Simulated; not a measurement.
# TiRh (P4/mmm): notebook

The runs below take TiRh through single point, equation of state, with PBEsol.

All numbers are computed with an electronic-structure code; they aren't measurements. Logs are shortened: lines on timing, memory, paths and dates and some standing lists are left out, and cuts for length are marked.

## (1) The structure

Symmetry: P4/mmm, No. 123, tetragonal system. The conventional cell has a = 2.988 Å, b = 2.988 Å, c = 3.350 Å, α = 90.00°, β = 90.00°, γ = 90.00°. Rh (site symmetry 4/mmm) is surrounded by 8 Ti at 2.70 Å and 4 Rh at 2.99 Å. Ti (site symmetry 4/mmm) has 8 Rh at 2.70 Å and 4 Ti at 2.99 Å as nearest neighbours.

## (2) Single point, PBEsol, 14.06 Å³/atom (volume scaled by 0.94)

The input, input.yaml:

```yaml
crystal:
  lattice:
    - [2.9270032928, 0.0, 0.0]
    - [0.0, 2.9270032928, 0.0]
    - [0.0, 0.0, 3.2816134642]
  atoms:
    - { symbol: Rh, position: [0.0, 0.0, 0.0] }
    - { symbol: Ti, position: [0.5, 0.5, 0.5] }
kpoints:
  mp_grid: { grid: [9, 9, 8] }
scf:
  occupations: { method: fermi_dirac, width: 0.05 }
hamiltonian:
  xc: pbesol
  pseudopotentials: { kind: all_electron, lapw: { basis_error: 0.001 } }
output:
  forces: true
  stress: true
  eigenvalues: true
```

Potentials or basis: all-electron LAPW, scalar-relativistic.

Command:

```bash
$ dft run input.yaml --threads 1 --pin off --max-ram 3072MiB --backend cpu --events-out ev --progress --plain --runs-dir out
```

Output:

```text
Warning: RAYON_NUM_THREADS=1 ignored (pool sized by the plan → 1); use --threads N
LAPW: plane waves up to 8.500 Å⁻¹, error target 1.0e-3 eV per atom; small_component_spin mean_spin; Ti in spheres of 1.293 Å, 12 of its electrons in bands, Dirac shells []; Rh in spheres of 1.348 Å, 27 of its electrons in bands, Dirac shells [] (how accurate: hamiltonian.pseudopotentials.lapw.basis_error, Limitations)
Engine: dft, x86_64-unknown-linux-gnu
Pseudopotentials: kind: all_electron
Pseudopotential: Rh, LAPW, valence charge 27, lapw/all_electron/scalar/gaussian/Rh, Koelling and Harmon's equation, gaussian nucleus
Pseudopotential: Ti, LAPW, valence charge 12, lapw/all_electron/scalar/gaussian/Ti, Koelling and Harmon's equation, gaussian nucleus
Functional definition: PBEsol
  exchange = pbesol_x
  correlation = pbesol_c
Crystal: 2 atoms, lattice volume = 28.115 Å³
Basis set: ecut = 275.28982036188773 eV, 277 PW (Γ), exchange–correlation at level 2
Bands: 24, of which v1, the nominal top of the filled ones, is band 20 counted from 1 (19 counted from 0)
Symmetry: 16 space group operations
Space group: P4/mmm (ITA 123), of the structure as read, at distance tolerance 3.0e-5 Å
k-points: 75 of 648
Non-local potential: Rh, projectors of the file, none
Non-local potential: Ti, projectors of the file, none
Initial density: superposition of atomic densities (chi_scale 0.1, normalization cell, long waves kept (reshape's long-wave potential 0.00 eV rms))
Initial wavefunctions: plane waves of lowest kinetic energy (no species holds an atomic orbital)
Functional: x = pbesol(κ = 0.804, μ = 0.12345679012345678), c = pbesol(β = 0.046)
iter 1 solved again at ethr=3.31e-3 eV; its pass at ethr=1.00e-1 eV (dr2=1.29e0 eV) is discarded
SCF iter   1: F=—  HF=-153333.399917 eV  |F-HF|=—  |Δ(HF+E_count)|=         —  Δρ=6.16e-2  dr2=1.29e0  ethr=3.31e-3  ⟨swp⟩=2.0  Hψ=12157  notcnv=0
preconditioner: auto → Kerker (q_TF=auto, 2.881 Å⁻¹)  [metal: Δε(μ)=0.008 eV  Ē_g=5.082 eV  σ=0.050 eV  W_gap=0.04  n_scr=14 (ndim 8)  ℏωp=25.3 eV  f_vac=0.000  D(μ)=2.84/eV (n_scr^D=28)]
SCF iter   2: F=—  HF=-153334.500234 eV  |F-HF|=—  |Δ(HF+E_count)|=    1.10e0  Δρ=9.49e-2  dr2=4.48e0  ethr=3.31e-3  ⟨swp⟩=2.3  Hψ=5357  notcnv=0  recentre
iter 3 solved again at ethr=1.59e-4 eV; its pass at ethr=3.31e-3 eV (dr2=6.22e-2 eV) is discarded
SCF iter   3: F=—  HF=-153332.309599 eV  |F-HF|=—  |Δ(HF+E_count)|=    2.19e0  Δρ=1.82e-2  dr2=6.23e-2  ethr=1.59e-4  ⟨swp⟩=2.0  Hψ=9153  notcnv=0
SCF iter   4: F=—  HF=-153332.231313 eV  |F-HF|=—  |Δ(HF+E_count)|=         —  Δρ=6.22e-3  dr2=8.97e-3  ethr=1.59e-4  ⟨swp⟩=2.1  Hψ=5706  notcnv=0
the basis was enlarged: its passes take 842.8 KiB over the memory plan, 1 of 1 planned eigensolver slots
SCF iter   5: F=—  HF=-153332.233307 eV  |F-HF|=—  |Δ(HF+E_count)|=   1.99e-3  Δρ=5.78e-3  dr2=1.40e-2  ethr=2.30e-5  ⟨swp⟩=2.0  Hψ=5443  notcnv=0
SCF iter   6: F=—  HF=-153332.229868 eV  |F-HF|=—  |Δ(HF+E_count)|=   3.44e-3  Δρ=2.57e-3  dr2=2.69e-3  ethr=2.30e-5  ⟨swp⟩=2.0  Hψ=5333  notcnv=0
SCF iter   7: F=—  HF=-153332.229476 eV  |F-HF|=—  |Δ(HF+E_count)|=   3.92e-4  Δρ=5.51e-4  dr2=1.13e-4  ethr=6.89e-6  ⟨swp⟩=2.0  Hψ=5415  notcnv=0
SCF iter   8: F=—  HF=-153332.229454 eV  |F-HF|=—  |Δ(HF+E_count)|=   2.15e-5  Δρ=3.43e-4  dr2=5.75e-5  ethr=2.91e-7  ⟨swp⟩=2.0  Hψ=5419  notcnv=0
SCF iter   9: F=—  HF=-153332.229443 eV  |F-HF|=—  |Δ(HF+E_count)|=   1.18e-5  Δρ=6.49e-5  dr2=1.46e-6  ethr=1.48e-7  ⟨swp⟩=2.0  Hψ=5418  notcnv=0
SCF iter  10: F=—  HF=-153332.229442 eV  |F-HF|=—  |Δ(HF+E_count)|=   7.51e-7  Δρ=1.51e-5  dr2=1.08e-7  ethr=3.73e-9  ⟨swp⟩=2.0  Hψ=5418  notcnv=0
SCF iter  11: F=-153332.229442 eV  HF=-153332.229442 eV  |F-HF|=1.89e-8  |Δ(HF+E_count)|=   1.03e-8  Δρ=5.88e-6  dr2=1.66e-8  ethr=2.77e-10  ⟨swp⟩=2.0  Hψ=5418  notcnv=0
SCF 1 converged in 11 iterations: F = -153332.229442 eV  dr2 = 1.66e-8
SCF converged after 11 iterations
Free energy (F): -153332.229442 eV
Harris-Foulkes:  -153332.229442 eV  (|F-HF|=1.89e-8)
Internal energy: -153332.209789 eV  (E = F + TS)
E sigma→0 (E₀):  -153332.219615 eV
Entropy (-TS):   -0.019653 eV (-9.826 meV/atom)
Fermi energy:    21.066555 eV
--- Per-component energies (eV) ---
  E_band       = -2946.838391
  E_kinetic    = 158975.426197
  E_xc         = -4838.982756
  E_electrostatic = -307468.653230  (all electrons and nuclei)
  E_smearing   = -0.019653  (= −TS)
  E_closure    = 0.000000  (closes the sum)
  E_atoms      = -153315.383063  (free atoms, spherical and without spin; not in F)
  Σ components = -153332.229442   (vs F -153332.229442, Δ=0.00e0)
  Basis errors (estimates in eV, not in F): energy 2.0e-4 per atom: plane waves 1.7e-4 (8.5e-5 summed), levels above the bands 2.7e-24, relativity 1.6e-8, radial functions 2.9e-5, core shells 6.4e-7; eigenvalues (radial functions only) 2.3e-6; not estimated: angular momenta, meshes, grids; target (lapw.basis_error) 1.0e-3; muffin-tin radii Ti 1.293 Å, Rh 1.348 Å
--- Forces (eV/Å), atoms counted from 1 ---
  atom   1  Rh     0.00000000    -0.00000000     0.00000000
  atom   2  Ti    -0.00000000     0.00000000     0.00000000
  max |Σ_I F_I| component: 4.19e-31 eV/Å
--- Stress (GPa, compression-positive) ---
        4.936321       0.000000       0.000000
        0.000000       4.936321       0.000000
        0.000000       0.000000       8.247525
  P = ⅓ Tr σ = 6.0401 GPa (60.401 kbar)
--- Band table (eV; the first three rows and the last of 75) ---
  k-point 0: bands = ["-276.0685", "-276.0677", "-276.0516", "-276.0516", "-276.0285", "-57.8629", "-36.0289", "-25.7607", "-25.7224", "-25.7224", "-12.3346", "-12.2154", "-12.2154", "13.3284", "15.4090", "15.5386", "18.4451", "18.4451", "19.1845", "21.4072", "22.4024", "23.8300", "23.9527", "23.9527"]
  k-point 1: bands = ["-276.0685", "-276.0677", "-276.0516", "-276.0516", "-276.0285", "-57.8625", "-36.0284", "-25.7653", "-25.7215", "-25.7215", "-12.3567", "-12.2162", "-12.2162", "13.6025", "15.5831", "15.6505", "18.4652", "18.4652", "19.2419", "21.1781", "22.3578", "23.5800", "23.5800", "23.7325"]
  k-point 2: bands = ["-276.0685", "-276.0677", "-276.0516", "-276.0516", "-276.0285", "-57.8615", "-36.0274", "-25.7764", "-25.7193", "-25.7193", "-12.4098", "-12.2181", "-12.2181", "14.3546", "15.9574", "16.0483", "18.5268", "18.5268", "19.3904", "20.5994", "22.1144", "22.8110", "22.8110", "23.4884"]
  k-point 74: bands = ["-276.0685", "-276.0677", "-276.0516", "-276.0516", "-276.0285", "-57.8352", "-35.9440", "-25.8648", "-25.8641", "-25.7721", "-12.5245", "-12.5229", "-12.4049", "16.5531", "16.9083", "16.9853", "18.9467", "19.1274", "19.2369", "20.0138", "20.8751", "23.4582", "24.0177", "29.2933"]
```

Run time: 18 s. Hardware: 1 thread of Intel Xeon at 2.70GHz, shared host; peak memory 0.42 GiB.

Results:

```
Free energy            : -153332.2294 eV
Pressure               : 6.0 GPa
Band gap on the k mesh : none (metal or under the smearing width)
```

## (3) Single point, PBEsol, 14.36 Å³/atom (volume scaled by 0.96)

Edit input.yaml of step 2 so:

```diff
@@ -2,5 +2,5 @@
   lattice:
-    - [2.9270032928, 0.0, 0.0]
-    - [0.0, 2.9270032928, 0.0]
-    - [0.0, 0.0, 3.2816134642]
+    - [2.9476166712, 0.0, 0.0]
+    - [0.0, 2.9476166712, 0.0]
+    - [0.0, 0.0, 3.3047241796]
   atoms:
```

Potentials or basis: all-electron LAPW, scalar-relativistic.

Command:

```bash
$ dft run input.yaml --threads 1 --pin off --max-ram 3072MiB --backend cpu --events-out ev --progress --plain --runs-dir out
```

Run time: 17 s. Hardware: 1 thread of Intel Xeon at 2.70GHz, shared host; peak memory 0.41 GiB.

The run converged. Its results:

```
Free energy            : -153332.2430 eV
Pressure               : 1.3 GPa
Band gap on the k mesh : none (metal or under the smearing width)
```

## (4) Single point, PBEsol, 14.66 Å³/atom (volume scaled by 0.98)

Edit input.yaml of step 3 so:

```diff
@@ -2,5 +2,5 @@
   lattice:
-    - [2.9476166712, 0.0, 0.0]
-    - [0.0, 2.9476166712, 0.0]
-    - [0.0, 0.0, 3.3047241796]
+    - [2.9679457045, 0.0, 0.0]
+    - [0.0, 2.9679457045, 0.0]
+    - [0.0, 0.0, 3.3275161011]
   atoms:
```

Command:

```bash
$ dft run input.yaml --threads 1 --pin off --max-ram 3072MiB --backend cpu --events-out ev --progress --plain --runs-dir out
```

Run time: 22 s. Hardware: 1 thread of Intel Xeon at 2.70GHz, shared host; peak memory 0.41 GiB.

The run converged. Its results:

* Free energy: -153332.2398 eV
* Pressure: -2.9 GPa
* Band gap on the k mesh: none (metal or under the smearing width)

## (5) Single point, PBEsol, 14.95 Å³/atom

Edit input.yaml of step 4 so:

```diff
@@ -2,5 +2,5 @@
   lattice:
-    - [2.9679457045, 0.0, 0.0]
-    - [0.0, 2.9679457045, 0.0]
-    - [0.0, 0.0, 3.3275161011]
+    - [2.988, 0.0, 0.0]
+    - [0.0, 2.988, 0.0]
+    - [0.0, 0.0, 3.35]
   atoms:
```

Command:

```bash
$ dft run input.yaml --threads 1 --pin off --max-ram 3072MiB --backend cpu --events-out ev --progress --plain --runs-dir out
```

Run time: 18 s. Hardware: 1 thread of Intel Xeon at 2.70GHz, shared host; peak memory 0.41 GiB.

The run converged. Its results:

| Item | Value |
| --- | --- |
| Free energy | -153332.2216 eV |
| Pressure | -6.7 GPa |
| Band gap on the k mesh | none (metal or under the smearing width) |

## (6) Single point, PBEsol, 15.25 Å³/atom (volume scaled by 1.02)

Edit input.yaml of step 5 so:

```diff
@@ -2,5 +2,5 @@
   lattice:
-    - [2.988, 0.0, 0.0]
-    - [0.0, 2.988, 0.0]
-    - [0.0, 0.0, 3.35]
+    - [3.0077886562, 0.0, 0.0]
+    - [0.0, 3.0077886562, 0.0]
+    - [0.0, 0.0, 3.372186077]
   atoms:
```

Potentials or basis: all-electron LAPW, scalar-relativistic.

Command:

```bash
$ dft run input.yaml --threads 1 --pin off --max-ram 3072MiB --backend cpu --events-out ev --progress --plain --runs-dir out
```

Run time: 17 s. Hardware: 1 thread of Intel Xeon at 2.70GHz, shared host; peak memory 0.41 GiB.

Results (log left out):

| Property | Result |
| --- | --- |
| Free energy | -153332.1900 eV |
| Pressure | -10.1 GPa |
| Band gap on the k mesh | none (metal or under the smearing width) |

## (7) Single point, PBEsol, 15.55 Å³/atom (volume scaled by 1.04)

Edit input.yaml of step 6 so:

```diff
@@ -2,5 +2,5 @@
   lattice:
-    - [3.0077886562, 0.0, 0.0]
-    - [0.0, 3.0077886562, 0.0]
-    - [0.0, 0.0, 3.372186077]
+    - [3.0273202986, 0.0, 0.0]
+    - [0.0, 3.0273202986, 0.0]
+    - [0.0, 0.0, 3.3940840028]
   atoms:
```

Command:

```bash
$ dft run input.yaml --threads 1 --pin off --max-ram 3072MiB --backend cpu --events-out ev --progress --plain --runs-dir out
```

Run time: 18 s. Hardware: 1 thread of Intel Xeon at 2.70GHz, shared host; peak memory 0.41 GiB.

The run converged. Its results:

| Item | Value |
| --- | --- |
| Free energy | -153332.1465 eV |
| Pressure | -13.1 GPa |
| Band gap on the k mesh | none (metal or under the smearing width) |

## (8) Single point, PBEsol, 15.85 Å³/atom (volume scaled by 1.06)

Edit input.yaml of step 7 so:

```diff
@@ -2,5 +2,5 @@
   lattice:
-    - [3.0273202986, 0.0, 0.0]
-    - [0.0, 3.0273202986, 0.0]
-    - [0.0, 0.0, 3.3940840028]
+    - [3.0466031134, 0.0, 0.0]
+    - [0.0, 3.0466031134, 0.0]
+    - [0.0, 0.0, 3.4157029551]
   atoms:
```

Command:

```bash
$ dft run input.yaml --threads 1 --pin off --max-ram 3072MiB --backend cpu --events-out ev --progress --plain --runs-dir out
```

Run time: 17 s. Hardware: 1 thread of Intel Xeon at 2.70GHz, shared host; peak memory 0.41 GiB.

The run converged. Its results:

```yaml
Free_energy: -153332.0923 eV
Pressure: -15.8 GPa
Band_gap_on_the_k_mesh: none (metal or under the smearing width)
```

## (9) Equation of state, PBEsol

Potentials or basis: all-electron LAPW, scalar-relativistic.

This step only gathers the single runs of the series.

Results:

```
Equilibrium volume                        : 14.44 Å³/atom
Bulk modulus at fixed shape and positions : 209 GPa
Pressure derivative of the bulk modulus   : 4.4
```

Energy against volume, from the lowest point:
| volume (Å³/atom) | energy (meV/atom) |
| --- | --- |
| 14.057 | 6.77 |
| 14.356 | 0.00 |
| 14.656 | 1.60 |
| 14.955 | 10.69 |
| 15.254 | 26.47 |
| 15.553 | 48.23 |
| 15.852 | 75.33 |

Caveat: the cell was scaled at fixed shape and fractional positions, which overstates the stiffness of a crystal with free parameters, most of all of layers and chains.
